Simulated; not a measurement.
A run of the program is set up as follows.

File input.yaml:

```yaml
crystal:
  lattice:
    - [3.985, 0.0, 0.0]
    - [-1.9925, 3.4511112341, 0.0]
    - [0.0, 0.0, 4.22]
  atoms:
    - { symbol: Th, position: [0.0, 0.0, 0.0] }
    - { symbol: Si, position: [0.6666666667, 0.3333333333, 0.5] }
    - { symbol: Si, position: [0.3333333333, 0.6666666667, 0.5] }
kpoints:
  mp_grid: { grid: [8, 8, 6] }
scf:
  occupations: { method: fermi_dirac, width: 0.05 }
hamiltonian:
  xc: lda
  pseudopotentials: { kind: all_electron, lapw: { basis_error: 0.002 } }
  hubbard:
    sites: [{ species: Th, l: f, u_eff: 3 }]
    double_counting: fll
    projectors: ortho-atomic
output:
  forces: true
  stress: true
  eigenvalues: true
  hubbard: {}
```

Potentials or basis: all-electron LAPW, scalar-relativistic.

Run with:

```bash
$ dft run input.yaml --threads 4 --pin off --max-ram 12288MiB --backend cpu --events-out ev --progress --plain --runs-dir out
```

**Question.** Estimate the pressure.

**Answer.** 3.8 GPa.

**Question.** Estimate the band gap on the k mesh.

**Answer.** None (metal or under the smearing width).

Stress tensor (GPa, compression positive):
```
 6.26  0.00  0.00
 0.00  6.26  0.00
 0.00  0.00 -1.27
```

Caveat: spin-orbit coupling is left out, which moves the levels of the heavy elements; U without spin polarisation on a metal has little footing; the U is typed as a test and isn't derived for this compound.

The LDA+U single point behind this (3 atoms in its input) took 4.1 s of wall time on 4 threads of AMD EPYC 7R13 (Zen 3), with a peak memory of 0.41 GiB. The host was shared with other jobs. The program was a development build.
